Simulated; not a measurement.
**Pt: Pt interstitial, part 1 of 2**

A defect calculation: Pt interstitial in Pt, supercell of 27 sites.

Program: an electronic-structure code. Level of theory: DFT PBE, scalar-relativistic, plane waves, PAW, unless a step's input says otherwise. These are calculated values, not measurements.

**Measured values to compare with.**

From a printed reference work, textbook, for a bulk crystal of Pt at 300 K: lattice constant a 3.9239 Å.

The results are compared with them further down.

## (1) The structure to begin with

It takes space group Fm-3m (No. 225, cubic). Conventional cell: a = 3.943 Å, b = 3.943 Å, c = 3.943 Å, α = 90.00°, β = 90.00°, γ = 90.00°. Pt (site symmetry m-3m) has 12 Pt at 2.79 Å as nearest neighbours.

As a file:

```cif
data_structure
_symmetry_space_group_name_H-M 'P 1'
_symmetry_Int_Tables_number 1
_cell_length_a 2.7882
_cell_length_b 2.7882
_cell_length_c 2.7882
_cell_angle_alpha 60.000
_cell_angle_beta 60.000
_cell_angle_gamma 60.000
_cell_volume 15.33
loop_
_atom_site_label
_atom_site_type_symbol
_atom_site_fract_x
_atom_site_fract_y
_atom_site_fract_z
_atom_site_occupancy
Pt1 Pt 0.00000 0.00000 0.00000 1
```

The structure comes from the Materials Project (structure only).

## (2) A first look at the start

Contents of input.yaml:

```yaml
crystal:
  lattice:
    - [0.0, 1.97157518, 1.97157518]
    - [1.97157518, 0.0, 1.97157518]
    - [1.97157518, 1.97157518, 0.0]
  atoms:
    - { symbol: Pt, position: [0.0, 0.0, 0.0] }
basis:
  ecutwfc: 420
kpoints:
  mp_grid: { grid: [8, 8, 8] }
hamiltonian:
  xc: pbe
scf:
  occupations: { method: gaussian, width: 0.1 }
output:
  forces: true
  stress: true
  eigenvalues: true
```

Run with:

```sh
> dft run input.yaml --threads 4 --pin off --max-ram 8192MiB --backend cpu --events-out ev --progress --plain --runs-dir out
```

Log (excerpt; [...] marks lines left out):

```text
Warning: RAYON_NUM_THREADS=4 ignored (pool sized by the plan → 4); use --threads N
[...]
Pseudopotentials: kind: paw
Pseudopotential: Pt, paw, valence charge 18, recommended cutoff 420 eV (normal), Pt.paw
Functional definition: PBE
[...]
Crystal: 1 atoms, lattice volume = 15.327 Å³
Basis set: ecut = 420 eV, 307 PW (Γ), exchange–correlation on 40×40×40 points (8 copies of the dense FFT grid, shifted against one another)
Bands: 13, of which v1, the nominal top of the filled ones, is band 9 counted from 1 (8 counted from 0)
Symmetry: 48 space group operations
Space group: Fm-3m (ITA 225), of the structure as read, at distance tolerance 2.5e-5 Å
k-points: 29 of 512
[...]
SCF iter   1: F=—  HF=-12522.999373 eV  |F-HF|=—  |Δ(HF+E_count)|=         —  Δρ=4.49e-3  dr2=1.93e-3  ethr=1.77e-3  ⟨swp⟩=4.9  Hψ=2049  notcnv=0
[...]
SCF iter   6: F=-12522.999328 eV  HF=-12522.999328 eV  |F-HF|=5.46e-12  |Δ(HF+E_count)|=  8.73e-11  Δρ=3.45e-7  dr2=6.86e-12  ethr=1.00e-11  ⟨swp⟩=2.2  Hψ=1180  notcnv=0
[...]
SCF converged after 6 iterations
Free energy (F): -12522.999328 eV
[...]
E sigma→0 (E₀):  -12522.994758 eV
Entropy (-TS):   -0.009140 eV (-9.140 meV/atom)
Fermi energy:    22.832823 eV
[...]
--- Forces (eV/Å), atoms counted from 1 ---
  atom   1  Pt    -0.00000000     0.00000000    -0.00000000
[...]
--- Stress (GPa, compression-positive) ---
        4.730828       0.000000       0.000000
        0.000000       4.730828      -0.000000
       -0.000000       0.000000       4.730828
  P = ⅓ Tr σ = 4.7308 GPa (47.308 kbar)
--- Band table (eV; the first three rows and the last of 29) ---
  k-point 0: bands = ["-75.6051", "-29.6038", "-29.6038", "-29.6038", "12.8488", "19.1701", "19.1701", "19.1701", "21.2687", "21.2687", "37.5644", "42.4131", "42.4131"]
[...]
```

Wall time 0.27 s (4 threads of Arm Neoverse V1, shared host); peak memory 0.26 GiB.

From the probe: pressure 4.7 GPa, largest force 0.00 eV/Å, gap on this mesh none (metal). The gap decides the next run's mesh: 18×18×18 points.

## (3) Relaxing cell and atoms

input.yaml: that of step 2 with these lines changed.

```diff
@@ -10,3 +10,3 @@
 kpoints:
-  mp_grid: { grid: [8, 8, 8] }
+  mp_grid: { grid: [18, 18, 18] }
 hamiltonian:
@@ -19 +19,6 @@
   eigenvalues: true
+relax:
+  adjacent_minimum: "off"
+  f_tol: 0.005
+  max_steps: 80
+  cell: { stress_tol: 0.05 }
```

Run with:

```sh
> dft run input.yaml --threads 4 --pin off --max-ram 8192MiB --backend cpu --events-out ev --progress --plain --runs-dir out
```

Log:

```text
Warning: RAYON_NUM_THREADS=4 ignored (pool sized by the plan → 4); use --threads N
Engine: dft, aarch64-unknown-linux-gnu
[... 3 set-up lines as earlier in the session ...]
  parameter kappa = 0.804
  parameter beta = 0.06672455060314922
  exchange = pbe_x(kappa = kappa, mu = beta*pi^2/3)
  correlation = pbe_c(beta = beta)
Crystal: 1 atoms, lattice volume = 15.327 Å³
Basis set: ecut = 420 eV, 307 PW (Γ), exchange–correlation on 40×40×40 points (8 copies of the dense FFT grid, shifted against one another)
Bands: 13, of which v1, the nominal top of the filled ones, is band 9 counted from 1 (8 counted from 0)
[... 2 set-up lines as earlier in the session ...]
k-points: 195 of 5832
Non-local potential: Pt, projectors of the file, l = 0: 3, l = 1: 2, l = 2: 2, l = 3: 1
PAW form: soft (Blöchl's): semilocal exchange-correlation on the pseudo side does not see the compensation charge
PAW one-centre angular grid: Pt, 590 points (default); XC on 64 Gauss nodes
Initial density: superposition of atomic densities (neutral atoms: chi_scale 0, normalization atom), corrected by the library's trained network
Initial wavefunctions: pseudopotential atomic-orbital guess
Functional: x = pbe(κ = 0.804, μ = 0.2195149727645171), c = pbe(β = 0.06672455060314922)
SCF iter   1: F=—  HF=-12523.010664 eV  |F-HF|=—  |Δ(HF+E_count)|=         —  Δρ=3.13e-3  dr2=2.34e-4  ethr=1.77e-3  ⟨swp⟩=5.0  Hψ=13856  notcnv=0
preconditioner: auto → none  [metal: Δε(μ)=0.004 eV  Ē_g=14.027 eV  σ=0.100 eV  W_gap=0.02  n_scr=8 (ndim 8)  ℏωp=30.0 eV  f_vac=0.000  D(μ)=2.18/eV (n_scr^D=26)  sad-step TF]
SCF iter   2: F=—  HF=-12523.011050 eV  |F-HF|=—  |Δ(HF+E_count)|=   3.86e-4  Δρ=1.75e-3  dr2=8.46e-5  ethr=1.30e-6  ⟨swp⟩=2.5  Hψ=5631  notcnv=0
SCF iter   3: F=—  HF=-12523.011230 eV  |F-HF|=—  |Δ(HF+E_count)|=   1.80e-4  Δρ=3.64e-4  dr2=2.02e-5  ethr=4.70e-7  ⟨swp⟩=2.0  Hψ=3533  notcnv=0
SCF iter   4: F=—  HF=-12523.011224 eV  |F-HF|=—  |Δ(HF+E_count)|=   5.95e-6  Δρ=1.09e-4  dr2=1.20e-6  ethr=1.12e-7  ⟨swp⟩=2.6  Hψ=3626  notcnv=0
iter 5 did not close the SCF: its close was put off for the readings that it lacked (scf_convergence_deferred on its scf_iter line)
SCF iter   5: F=-12523.011224 eV  HF=-12523.011224 eV  |F-HF|=1.31e-8  |Δ(HF+E_count)|=   3.69e-8  Δρ=2.32e-5  dr2=4.90e-8  ethr=6.66e-9  ⟨swp⟩=2.1  Hψ=3445  notcnv=0
SCF iter   6: F=-12523.011224 eV  HF=-12523.011224 eV  |F-HF|=1.26e-9  |Δ(HF+E_count)|=   4.47e-9  Δρ=4.12e-6  dr2=2.22e-9  ethr=2.72e-10  ⟨swp⟩=2.0  Hψ=8545  notcnv=0
SCF 1 converged in 6 iterations: F = -12523.011224 eV  dr2 = 2.22e-9
relax step   1: F+E_penalty+E_count = -12523.01122407 eV  Δ(F+E_penalty+E_count) = +0.000e0 eV  max|allowed force component| = 0.000e0 eV/Å  Δτ_max = 0.0000 Å  P = +5.356 GPa  Ω = 15.327 Å³  (6 SCF iters, dr2 threshold 1.00e-7 eV, accepted)
Crystal: 1 atoms, lattice volume = 16.209 Å³
Basis set: ecut = 420 eV, 331 PW (Γ), exchange–correlation on 40×40×40 points (8 copies of the dense FFT grid, shifted against one another)
Initial density: handed on by an earlier stage of this run
Initial wavefunctions: those handed on with the density
iter 1 solved again at ethr=1.14e-5 eV; its pass at ethr=3.10e-3 eV (dr2=2.06e-3 eV) is discarded
SCF iter   1: F=—  HF=-12523.001819 eV  |F-HF|=—  |Δ(HF+E_count)|=         —  Δρ=4.13e-3  dr2=2.09e-3  ethr=1.14e-5  ⟨swp⟩=1.0  Hψ=17551  notcnv=0
preconditioner: auto → none  [metal: Δε(μ)=0.003 eV  Ē_g=13.437 eV  σ=0.100 eV  W_gap=0.01  n_scr=8 (ndim 8)  ℏωp=29.2 eV  f_vac=0.000  D(μ)=2.37/eV (n_scr^D=26)]
SCF iter   2: F=—  HF=-12523.001426 eV  |F-HF|=—  |Δ(HF+E_count)|=   3.93e-4  Δρ=1.95e-3  dr2=2.23e-4  ethr=1.14e-5  ⟨swp⟩=2.0  Hψ=3452  notcnv=0
SCF iter   3: F=—  HF=-12523.001410 eV  |F-HF|=—  |Δ(HF+E_count)|=   1.59e-5  Δρ=7.94e-4  dr2=4.06e-5  ethr=1.24e-6  ⟨swp⟩=2.6  Hψ=4465  notcnv=0
SCF iter   4: F=—  HF=-12523.001414 eV  |F-HF|=—  |Δ(HF+E_count)|=   3.55e-6  Δρ=5.28e-5  dr2=1.15e-7  ethr=2.26e-7  ⟨swp⟩=1.3  Hψ=2719  notcnv=0
SCF iter   5: F=-12523.001414 eV  HF=-12523.001414 eV  |F-HF|=2.47e-9  |Δ(HF+E_count)|=   1.69e-7  Δρ=9.70e-6  dr2=4.16e-9  ethr=5.56e-10  ⟨swp⟩=4.9  Hψ=10585  notcnv=0
SCF 2 converged in 5 iterations: F = -12523.001414 eV  dr2 = 4.16e-9
relax step   2: F+E_penalty+E_count = -12523.00141377 eV  Δ(F+E_penalty+E_count) = +9.810e-3 eV  max|allowed force component| = 0.000e0 eV/Å  Δτ_max = 0.0000 Å  P = -7.966 GPa  Ω = 16.209 Å³  energy of the carried Pulay correction = -4.028e-4 eV  (5 SCF iters, dr2 threshold 1.00e-7 eV, rejected (line search))
Crystal: 1 atoms, lattice volume = 15.670 Å³
iter 1 solved again at ethr=5.54e-6 eV; its pass at ethr=3.10e-3 eV (dr2=9.97e-4 eV) is discarded
SCF iter   1: F=—  HF=-12523.016375 eV  |F-HF|=—  |Δ(HF+E_count)|=         —  Δρ=2.54e-3  dr2=7.66e-4  ethr=5.54e-6  ⟨swp⟩=1.0  Hψ=16901  notcnv=0
preconditioner: auto → none  [metal: Δε(μ)=0.003 eV  Ē_g=13.779 eV  σ=0.100 eV  W_gap=0.02  n_scr=8 (ndim 8)  ℏωp=29.7 eV  f_vac=0.000  D(μ)=2.25/eV (n_scr^D=26)]
SCF iter   2: F=—  HF=-12523.016218 eV  |F-HF|=—  |Δ(HF+E_count)|=   1.56e-4  Δρ=1.16e-3  dr2=7.45e-5  ethr=4.26e-6  ⟨swp⟩=2.0  Hψ=3448  notcnv=0
SCF iter   3: F=—  HF=-12523.016210 eV  |F-HF|=—  |Δ(HF+E_count)|=   8.55e-6  Δρ=4.79e-4  dr2=1.34e-5  ethr=4.14e-7  ⟨swp⟩=2.4  Hψ=4404  notcnv=0
SCF iter   4: F=—  HF=-12523.016212 eV  |F-HF|=—  |Δ(HF+E_count)|=   1.81e-6  Δρ=2.95e-5  dr2=3.67e-8  ethr=7.47e-8  ⟨swp⟩=1.1  Hψ=2567  notcnv=0
SCF iter   5: F=—  HF=-12523.016212 eV  |F-HF|=—  |Δ(HF+E_count)|=   9.55e-8  Δρ=5.75e-6  dr2=1.57e-9  ethr=2.04e-10  ⟨swp⟩=2.1  Hψ=4224  notcnv=0
SCF iter   6: F=—  HF=-12523.016212 eV  |F-HF|=—  |Δ(HF+E_count)|=  5.78e-10  Δρ=8.38e-7  dr2=2.96e-11  ethr=8.74e-12  ⟨swp⟩=2.0  Hψ=4307  notcnv=0
SCF iter   7: F=-12523.016212 eV  HF=-12523.016212 eV  |F-HF|=3.64e-12  |Δ(HF+E_count)|=  7.28e-12  Δρ=1.11e-7  dr2=4.72e-13  ethr=1.00e-12  ⟨swp⟩=4.7  Hψ=8915  notcnv=0
SCF 3 converged in 7 iterations: F = -12523.016212 eV  dr2 = 4.72e-13
relax step   3: F+E_penalty+E_count = -12523.01621180 eV  Δ(F+E_penalty+E_count) = -4.988e-3 eV  max|allowed force component| = 0.000e0 eV/Å  Δτ_max = 0.0000 Å  P = -0.406 GPa  Ω = 15.670 Å³  energy of the carried Pulay correction = -1.593e-4 eV  (7 SCF iters, accepted)
Crystal: 1 atoms, lattice volume = 15.645 Å³
iter 1 solved again at ethr=6.80e-9 eV; its pass at ethr=3.10e-3 eV (dr2=1.22e-6 eV) is discarded
SCF iter   1: F=—  HF=-12523.016256 eV  |F-HF|=—  |Δ(HF+E_count)|=         —  Δρ=1.15e-4  dr2=1.51e-6  ethr=6.80e-9  ⟨swp⟩=2.0  Hψ=16111  notcnv=0
preconditioner: auto → none  [metal: Δε(μ)=0.003 eV  Ē_g=13.803 eV  σ=0.100 eV  W_gap=0.02  n_scr=8 (ndim 8)  ℏωp=29.7 eV  f_vac=0.000  D(μ)=2.25/eV (n_scr^D=26)]
SCF iter   2: F=—  HF=-12523.016256 eV  |F-HF|=—  |Δ(HF+E_count)|=   5.69e-7  Δρ=5.44e-5  dr2=1.61e-7  ethr=6.80e-9  ⟨swp⟩=2.0  Hψ=3483  notcnv=0
SCF iter   3: F=-12523.016256 eV  HF=-12523.016256 eV  |F-HF|=1.78e-9  |Δ(HF+E_count)|=   7.98e-9  Δρ=2.18e-5  dr2=2.87e-8  ethr=5.56e-10  ⟨swp⟩=3.9  Hψ=7474  notcnv=0
SCF 4 converged in 3 iterations: F = -12523.016256 eV  dr2 = 2.87e-8
relax step   4: F+E_penalty+E_count = -12523.01625580 eV  Δ(F+E_penalty+E_count) = -4.400e-5 eV  max|allowed force component| = 0.000e0 eV/Å  Δτ_max = 0.0000 Å  P = -0.018 GPa  Ω = 15.645 Å³  energy of the carried Pulay correction = -1.479e-4 eV  (3 SCF iters, dr2 threshold 1.00e-7 eV, accepted)
Initial wavefunctions: pseudopotential atomic-orbital guess (no wavefunctions were taken with the density)
iter 1 solved again at ethr=2.93e-8 eV; its pass at ethr=3.10e-3 eV (dr2=5.28e-6 eV) is discarded
SCF iter   1: F=—  HF=-12523.016393 eV  |F-HF|=—  |Δ(HF+E_count)|=         —  Δρ=9.83e-5  dr2=1.13e-7  ethr=2.93e-8  ⟨swp⟩=2.9  Hψ=20115  notcnv=0
preconditioner: auto → none  [metal: Δε(μ)=0.003 eV  Ē_g=13.804 eV  σ=0.100 eV  W_gap=0.02  n_scr=8 (ndim 8)  ℏωp=29.7 eV  f_vac=0.000  D(μ)=2.25/eV (n_scr^D=26)]
SCF iter   2: F=—  HF=-12523.016397 eV  |F-HF|=—  |Δ(HF+E_count)|=   4.37e-6  Δρ=4.89e-5  dr2=2.37e-8  ethr=6.29e-10  ⟨swp⟩=2.3  Hψ=4332  notcnv=0
SCF iter   3: F=—  HF=-12523.016398 eV  |F-HF|=—  |Δ(HF+E_count)|=   6.09e-7  Δρ=1.07e-5  dr2=4.66e-9  ethr=1.31e-10  ⟨swp⟩=2.3  Hψ=3472  notcnv=0
SCF iter   4: F=—  HF=-12523.016398 eV  |F-HF|=—  |Δ(HF+E_count)|=   2.59e-8  Δρ=1.10e-6  dr2=5.52e-11  ethr=2.59e-11  ⟨swp⟩=2.4  Hψ=3897  notcnv=0
SCF iter   5: F=-12523.016398 eV  HF=-12523.016398 eV  |F-HF|=7.28e-12  |Δ(HF+E_count)|=  3.82e-11  Δρ=6.15e-8  dr2=1.94e-13  ethr=1.00e-12  ⟨swp⟩=4.9  Hψ=9117  notcnv=0
SCF 5 converged in 5 iterations: F = -12523.016398 eV  dr2 = 1.94e-13
relax step   5: F+E_penalty+E_count = -12523.01639808 eV  Δ(F+E_penalty+E_count) = -1.423e-4 eV  max|allowed force component| = 0.000e0 eV/Å  Δτ_max = 0.0000 Å  P = -0.028 GPa  Ω = 15.645 Å³  stress off target by 2.80e-2 GPa  SCF on the basis re-selected at this cell (its energy is not comparable with the rows above)  (5 SCF iters)
basis re-selected at this cell: Δ(F+E_penalty+E_count) = -1.423e-4 eV, ΔP = -0.010 GPa vs the last step (what re-selecting the basis moved, of the pressure what is left beyond the Pulay correction that the steps carried, after the strain that the cell walked since its last selection, with what the two solves' SCF thresholds leave and, on support functions, any second-order correction that the steps lacked; it is no measure of the basis error at this ecutwfc). This SCF's stress stands 2.80e-2 GPa from its target on what of the cell is left free (relax.cell.stress_tol is 5.00e-2 GPa) and its largest allowed force component is 0.00e0 eV/Å (relax.f_tol is 5.00e-3 eV/Å): within both
SCF converged after 5 iterations
Free energy (F): -12523.016398 eV
Harris-Foulkes:  -12523.016398 eV  (|F-HF|=7.28e-12)
Internal energy: -12523.005153 eV  (E = F + TS)
E sigma→0 (E₀):  -12523.010776 eV
Entropy (-TS):   -0.011245 eV (-11.245 meV/atom)
Fermi energy:    22.284111 eV
--- Per-component energies (eV) ---
  E_band       = -145.405103
  E_kinetic    = 636.993165
  E_local      = -1509.548029  (includes V_loc(G=0)·N_el)
  E_nonlocal   = 199.798390
  E_hartree    = 559.112240
  E_xc         = -261.597473
  E_vxc        = -302.597048  (∫ρ·V_xc dr)
  E_paw        = -9453.889243  (= ΣΔE_a)
  E_vpaw       = -288.276273  (= ΣTr[D̂ρ^β])
  E_aug_tail   = 0.000204  (compensation charges beyond the density's cutoff)
  E_ewald      = -2693.874407
  E_smearing   = -0.011245  (= −TS)
  E_closure    = 0.000000  (closes the sum)
  Σ components = -12523.016398   (vs F -12523.016398, Δ=0.00e0)
--- Forces (eV/Å), atoms counted from 1 ---
  atom   1  Pt    -0.00000000     0.00000000     0.00000000
  max |Σ_I F_I| component: 1.64e-32 eV/Å
--- Stress (GPa, compression-positive) ---
       -0.027959      -0.000000       0.000000
       -0.000000      -0.027959      -0.000000
       -0.000000      -0.000000      -0.027959
  P = ⅓ Tr σ = -0.0280 GPa (-0.280 kbar)
--- Band table (eV; the first three rows and the last of 195) ---
  k-point 0: bands = ["-76.0935", "-30.1096", "-30.1096", "-30.1096", "12.4556", "18.7007", "18.7007", "18.7007", "20.7344", "20.7344", "36.9909", "41.7286", "41.7286"]
  k-point 1: bands = ["-76.0927", "-30.1223", "-30.1114", "-30.1114", "12.5761", "18.6485", "18.7482", "18.7482", "20.7084", "20.7084", "37.1718", "41.0645", "41.9062"]
  k-point 2: bands = ["-76.0903", "-30.1588", "-30.1167", "-30.1167", "12.9272", "18.5140", "18.8723", "18.8723", "20.6532", "20.6532", "37.6604", "39.6709", "42.4212"]
  k-point 194: bands = ["-76.0566", "-30.4045", "-30.3637", "-30.2686", "16.8732", "17.5746", "18.4244", "20.4773", "22.7427", "29.1859", "29.6757", "31.0354", "34.0105"]
--- Relaxed structure (4 steps of the walk, 3 accepted, 1 SCFs on fresh bases) ---
  F+E_penalty+E_count = -12523.01639808 eV   max|allowed force component| = 0.000e0 eV/Å   (the final SCF, on the basis selected at the relaxed cell)
  cell:  # Å, volume = 15.6454 Å³
    - [1.8407031468835317e-33, 1.9851153596601083, 1.9851153596601083]
    - [1.9851153596601083, 1.7324264911845005e-33, 1.9851153596601083]
    - [1.9851153596601083, 1.9851153596601083, 2.2228560493507008e-33]
  atoms:
    - { symbol: Pt, position: [0.0, 0.0, 0.0] }
```

It took 3.4 s on 4 threads of Arm Neoverse V1, shared host; peak memory 0.32 GiB.

The steps of the relaxation:

| step | energy from step 1 (eV/cell) | largest force component (eV/Å) | pressure (GPa) | volume (Å³) |
| --- | --- | --- | --- | --- |
| 1 | 0.0000 | 0.0000 | 5.36 | 15.33 |
| 2 | 0.0098 | 0.0000 | -7.97 | 16.21 |
| 3 | -0.0050 | 0.0000 | -0.41 | 15.67 |
| 4 | -0.0050 | 0.0000 | -0.02 | 15.65 |
| 5 | -0.0052 | 0.0000 | -0.03 | 15.65 |

Step 1 is the start. Step 5 repeats the geometry before it on a plane-wave basis chosen anew for that cell, so its energy need not be comparable with the rows above. Step 2 was tried and not accepted.

Lengths and angles in the start's conventional setting:

|  | before | after | change |
| --- | --- | --- | --- |
| a (Å) | 3.943 | 3.970 | +0.7 % |
| b (Å) | 3.943 | 3.970 | +0.7 % |
| c (Å) | 3.943 | 3.970 | +0.7 % |
| volume (Å³/atom) | 15.33 | 15.65 | +2.1 % |
| shortest distance (Å) | 2.788 | 2.807 | +0.7 % |
| space group (0.01 Å) | Fm-3m | Fm-3m | same |

Forces and stress were held to the start's 48 operations: a distortion of lower symmetry was not tested.

## (4) Variant: xc r2scan, hubbard.sites [{species: Pt, l: d, u_eff: 3.0}], hubbard.double_counting fll, occupations.method tetrahedron_uncorrected, ecutwfc left out, width left out

Contents of input.yaml:

```yaml
crystal:
  lattice:
    - [0.0, 1.97157518, 1.97157518]
    - [1.97157518, 0.0, 1.97157518]
    - [1.97157518, 1.97157518, 0.0]
  atoms:
    - { symbol: Pt, position: [0.0, 0.0, 0.0] }
kpoints:
  mp_grid: { grid: [18, 18, 18] }
hamiltonian:
  xc: r2scan
  hubbard: { sites: [{ species: Pt, l: d, u_eff: 3.0 }], double_counting: fll }
scf:
  occupations: { method: tetrahedron_uncorrected }
output:
  forces: true
  eigenvalues: true
  stress: true
relax:
  adjacent_minimum: "off"
  f_tol: 0.005
  max_steps: 80
  cell: { stress_tol: 0.05 }
```

Run with:

```sh
> dft run input.yaml --threads 4 --pin off --max-ram 8192MiB --backend cpu --events-out ev --progress --plain --runs-dir out
```

Log (excerpt; [...] marks lines left out):

```text
Warning: relax: with tetrahedron occupations the Hellmann–Feynman forces and the energy need not agree along the walk (scf.occupations.method in the input reference, under Limitations); prefer a smearing scheme for the relaxation and re-run the relaxed geometry with tetrahedron [...]
Warning: RAYON_NUM_THREADS=4 ignored (pool sized by the plan → 4); use --threads N
Pt: projections on atomic orbitals take those of the free atom [Kr 4d10 4f14] 5s2 5p6 5d9 6s1, of charge +0.00 (hamiltonian.pseudopotentials.projection_atoms); the dataset's partial waves leave at most 9.1e-5 of an orbital's norm unspanned inside its sphere
[...]
[... 1 set-up line as earlier in the session ...]
Pseudopotential: Pt, paw, valence charge 18, recommended cutoff 500 eV (meta_gga), Pt.paw
Functional definition: r2SCAN
[...]
Crystal: 1 atoms, lattice volume = 15.327 Å³
Basis set: ecut = 500 eV, 387 PW (Γ), exchange–correlation on 96×96×96 points (64 copies of the dense FFT grid, shifted against one another)
[...]
E sigma→0 (E₀):  -12535.424960 eV
Entropy (-TS):   -0.000017 eV (-0.017 meV/atom)
Fermi energy:    21.552860 eV
[...]
--- Forces (eV/Å), atoms counted from 1 ---
  atom   1  Pt    -0.00000000     0.00000000     0.00000000
[...]
--- Stress (GPa, compression-positive) ---
       -0.015232      -0.000000      -0.000000
       -0.000000      -0.015232      -0.000000
       -0.000000      -0.000000      -0.015232
  P = ⅓ Tr σ = -0.0152 GPa (-0.152 kbar)
--- Band table (eV; the first three rows and the last of 195) ---
  k-point 0: bands = ["-77.6088", "-31.0372", "-31.0372", "-31.0372", "12.3463", "17.7776", "17.7776", "17.7776", "19.6450", "19.6450", "37.9270", "42.9599", "42.9599"]
[...]
Occupation matrices written to <dir>
--- Relaxed structure (3 steps of the walk, 2 accepted, 1 SCFs on fresh bases) ---
  F+E_penalty+E_count = -12535.42496002 eV   max|allowed force component| = 0.000e0 eV/Å   (the final SCF, on the basis selected at the relaxed cell)
  cell:  # Å, volume = 15.3914 Å³
    - [-4.33106622796125e-34, 1.974314040797029, 1.974314040797029]
    - [1.974314040797029, -3.3119918213821327e-34, 1.974314040797029]
    - [1.974314040797029, 1.974314040797029, -4.0762976263164716e-34]
  atoms:
    - { symbol: Pt, position: [0.0, 0.0, 0.0] }
```

Wall time 8.3 s (4 threads of Arm Neoverse V1, shared host); peak memory 0.41 GiB.

```tsv
run	ending	energy change	pressure (GPa)	gap (eV)	force (eV/Å)	cycles	time
step 3	converged	-	0.0	0.00	0.00	-	3.4 s
variant	converged	not comparable	0.0	0.00	0.00	27	8.3 s
```

Total energies don't compare across a change of functional; the final volume goes from 15.65 to 15.39 Å³. The Hubbard U, smearing and cutoff changed too. Cost: 8.3 s against 3.4 s.

(Continued in part 2 of 2.)
